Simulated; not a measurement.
# AlRh: the cost of one run

Method: DFT PBE, scalar-relativistic, plane waves, PAW.

**1. The structure to begin with**

Symmetry: Pm-3m, No. 221, cubic system. Conventional cell: a = 2.977 Å, b = 2.977 Å, c = 2.977 Å, α = 90.00°, β = 90.00°, γ = 90.00°. Around Al (site symmetry m-3m) lie 8 Rh at 2.58 Å. Rh (site symmetry m-3m) is surrounded by 8 Al at 2.58 Å.

As a file:

```
Al Rh
1.0
     2.97732    0.00000    0.00000
     0.00000    2.97732    0.00000
     0.00000    0.00000    2.97732
Al Rh
1 1
Cartesian
  0.0000 0.0000 0.0000
  1.4887 1.4887 1.4887
```

The structure comes from the Materials Project (structure only).

**2. One atom moved**

Against the listed cell: atom 1 (Al) moved by 0.04 Å.

input.yaml

```yaml
crystal:
  lattice:
    - [2.97732247, 0.0, 0.0]
    - [0.0, 2.97732247, 0.0]
    - [0.0, 0.0, 2.97732247]
  atoms:
    - { symbol: Al, position: [-0.0081314672, 0.0068920986, 0.0107143248] }
    - { symbol: Rh, position: [0.5, 0.5, 0.5] }
basis:
  ecutwfc: 420
kpoints:
  mp_grid: { grid: [12, 12, 12] }
hamiltonian:
  xc: pbe
scf:
  occupations: { method: gaussian, width: 0.1 }
output:
  forces: true
  stress: true
  eigenvalues: true
  populations: true
```

The run is started by

```
$ dft run input.yaml --threads 1 --pin off --max-ram 1331MiB --backend cpu --events-out ev --progress --plain --runs-dir out
```

Q: Estimate wall time and peak memory on 1 thread of an x86-64 CPU, shared host.

About 16 s, with a peak of 0.64 GiB.
